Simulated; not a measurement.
## GaIr: strain and displacement

```
Ga Ir
1.0
     3.00400    0.00000    0.00000
     0.00000    3.00400    0.00000
     0.00000    0.00000    3.00400
Ga Ir
1 1
Direct
  0.00000 0.00000 0.00000
  0.50000 0.50000 0.50000
```

Atom numbers follow the list: Ga1, Ir2.

The cell comes from COD entry 1523837, which wasn't checked; take it as a given geometry.

No spin–orbit coupling, which matters for the heavy atoms here.

Computed with DFT, PBE, all-electron PAW with datasets made for the crystal, scalar-relativistic.

Numerical set-up: a Γ-centred 11×11×11 k mesh, Fermi–Dirac smearing of 0.08 eV, cutoff 300 eV (chosen by the program for this cell), no spin polarisation.

The unchanged cell is at 12.97 GPa.

In a metal, stresses and small energies carry noise from the k mesh.

x, y and z are the Cartesian axes of the cell as listed; fractional coordinates follow a strain, and an engineering shear is twice the off-diagonal strain component.

Question: With this change (z strained by -1 % at fixed volume), what becomes of the energy and stress?

Answer: Energy change under 1 meV/atom; stress change (xx, yy, zz, yz, xz, xy) -0.58, -0.58, 1.23, 0.00, 0.00, 0.00 GPa, compression positive.

Question: With this change (z strained by +2 % at fixed volume), what becomes of the energy and stress?

Answer: Energy change under 1 meV/atom; stress change (xx, yy, zz, yz, xz, xy) 0.28, 0.28, -0.41, 0.00, 0.00, 0.00 GPa, compression positive.

Question: With this change (atom 2 (Ir) moved by (0.1155, 0.1155, 0.1155) Å), what becomes of the energy and stress and forces?

Answer: Energy change +76 meV/atom; stress change (xx, yy, zz, yz, xz, xy) 4.02, 4.02, 4.02, 3.47, 3.47, 3.47 GPa, compression positive; change of the force on Ir2 (-0.944, -0.944, -0.944) eV/Å.

Question: What force constant does this one finite step give for Ir2 along its displacement (all its periodic images move with it)?

Answer: k = −ΔF·u/|u|² = 8.18 eV/Å², so the force pulls the atom back.

Time and hardware: 4 timed runs behind this (inputs of 2 atoms) took 32 s to 1.9 min of wall time each, on one thread (processor not recorded). The program was a development build.
